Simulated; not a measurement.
**Ge2Pt (Pnnm): electronic heat capacity and spin susceptibility from the density of states**

All numbers below come from DFT PBE, scalar-relativistic, plane waves, PAW.

Plane waves to 420 eV, a k mesh through Γ of 6×6×12 on the computed 6-atom cell and Gaussian smearing (0.10 eV); no spin polarisation.

Relaxed cell: Pnnm, a = 5.825 Å, b = 6.273 Å, c = 2.998 Å, α = 90.00°, β = 90.00°, γ = 90.00°, 6 atoms in the primitive cell. Whether it is the stable form of this composition wasn't checked.

The density of states at the Fermi level is 2.004 states/eV in the cell of 6 atoms (2 formula units; both spins, tetrahedra on a 9×9×18 mesh).

Q: What Sommerfeld coefficient and Pauli susceptibility does this give?

A: Per formula unit N(E_F) = 1.002 states/eV. γ = (π²/3) k_B² N(E_F) N_A = 2.357 mJ/(mol K²) per state/eV, so γ = 2.4 mJ/(mol K²), a mole of formula units. χ_P = μ_B² N(E_F) N_A = 3.23×10⁻⁵ emu/mol per state/eV gives 3.2×10⁻⁵ emu/mol. This is the bare band result: a measured γ of the same phase is as a rule larger by a factor 1 + λ from phonons and spin fluctuations, the spin part of χ is larger by the Stoner factor, and a measured χ also holds orbital and core terms. N(E_F) at one energy is sensitive to the mesh where the density of states has sharp peaks.

Spin-orbit coupling is left out, which matters for the bands of heavy elements.

Cost: a run of the PBE single point behind this (6 atoms in its input) took 1.7 min of wall time on one thread of AMD EPYC 9R45 (Zen 5), with a peak memory of 1.2 GiB. Command: `dft run input.yaml --threads 1 --pin off --max-ram 2560MiB --backend cpu --events-out ev --progress --plain --runs-dir out`. The host was shared with other jobs. The program was a development build.
